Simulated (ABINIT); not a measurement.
The system is MnIr.

```
Ir Mn
1.0
     2.72590    0.00000    0.00000
     0.00000    2.72590    0.00000
     0.00000    0.00000    3.64300
Ir Mn
1 1
Direct
  0.00000 0.00000 0.00000
  0.50000 0.50000 0.50000
```

Base run:

| Quantity | Value |
| --- | --- |
| Program | ABINIT 10.8.3 (patched build) |
| Functional | PBE |
| Potentials or basis | JTH PAW PBE v2.0 |
| Cutoff | 707 eV |
| k mesh | 8 × 8 × 6 |
| Occupations | fermi-dirac, width 0.05 eV |
| Spin | no spin polarisation |

Its results: band gap on the k mesh none (metal or under the smearing width); pressure -16.9 GPa.

The run is repeated on the same cell with these changes: spin from no spin polarisation to collinear spin, antiferromagnetic start. What comes out?

Band gap on the k mesh none (metal or under the smearing width); pressure -10.8 GPa; net moment -1.46 μB per cell; site moments Ir +0.17; Mn -1.58 μB.

Caveats: small starting moments can end in a higher magnetic state in this program (some runs).

Run times: of two timed runs behind this (PBE single point; inputs of 2 atoms), the shorter took 50 s of wall time and the longer 2.3 min, on one thread of Arm Neoverse V1. Launch command: `abinit run.abi > log 2>&1`. The hosts were shared with other jobs, which can slow a run.
